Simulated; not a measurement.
## Energy ranking of GaP structures

The calculation used DFT r2SCAN, scalar-relativistic, plane waves, PAW. All cells share a 500 eV cutoff and Γ-centred k meshes spaced at most 0.3 Å⁻¹ (0.19 for metals, 2π included).

All energies are static (0 K, no zero-point motion). Larger cells and other orderings weren't all tried, so the list isn't exhaustive. The k mesh leaves about 4 meV/atom of noise in metals. No dispersion correction is applied, so the spacing between layers, chains or molecules is poorly fixed, and with it the volume and density (GaP Cmcm). No run is spin-polarised.

```json
{"#": "1", "started from": "database cell", "space group": "F-43m (No. 216)", "atoms": "2", "V (Å³/atom)": "20.2", "ΔE (meV/atom)": "0", "gap on mesh (eV)": "1.89"}
{"#": "2", "started from": "database cell", "space group": "P6_3mc (No. 186)", "atoms": "4", "V (Å³/atom)": "20.2", "ΔE (meV/atom)": "9", "gap on mesh (eV)": "1.74"}
{"#": "3", "started from": "database cell", "space group": "R-3m (No. 166)", "atoms": "4", "V (Å³/atom)": "20.4", "ΔE (meV/atom)": "151", "gap on mesh (eV)": "1.02"}
{"#": "4", "started from": "CrB type, changed", "space group": "Cmcm (No. 63)", "atoms": "4", "V (Å³/atom)": "18.5", "ΔE (meV/atom)": "604", "gap on mesh (eV)": "0.00"}
```

The lowest structure: Space group F-43m (No. 216), cubic, a = 5.451 Å. Ga has 4 P at 2.36 Å; P has 4 Ga at 2.36 Å. Its energy against the elements is -0.525 eV/atom. Formation energies are uncorrected and refer to the lowest elemental structures computed at the same level.

```cif
data_structure
_symmetry_space_group_name_H-M 'F-43m'
_symmetry_Int_Tables_number 216
_cell_length_a 5.4505
_cell_length_b 5.4505
_cell_length_c 5.4505
_cell_angle_alpha 90.000
_cell_angle_beta 90.000
_cell_angle_gamma 90.000
_cell_volume 161.92
loop_
_atom_site_label
_atom_site_type_symbol
_atom_site_symmetry_multiplicity
_atom_site_Wyckoff_symbol
_atom_site_fract_x
_atom_site_fract_y
_atom_site_fract_z
_atom_site_occupancy
Ga1 Ga 4 a 0.00000 0.00000 0.00000 1
P1 P 4 d 0.25000 0.25000 0.75000 1
```

The second: Space group P6_3mc (No. 186), hexagonal, a = 3.842 Å, c = 6.337 Å. Ga has 4 P at 2.36–2.37 Å; P is coordinated by 4 Ga at 2.36–2.37 Å.

Time and hardware: 13 of the runs behind this (inputs of 2 to 4 atoms) took 3.8 s to 7.7 min of wall time each (median 46 s), on 1 to 8 threads of various AMD EPYC, Arm Neoverse and Intel Xeon processors (where recorded). Some hosts were shared, so the times are rough. The program was a development build.
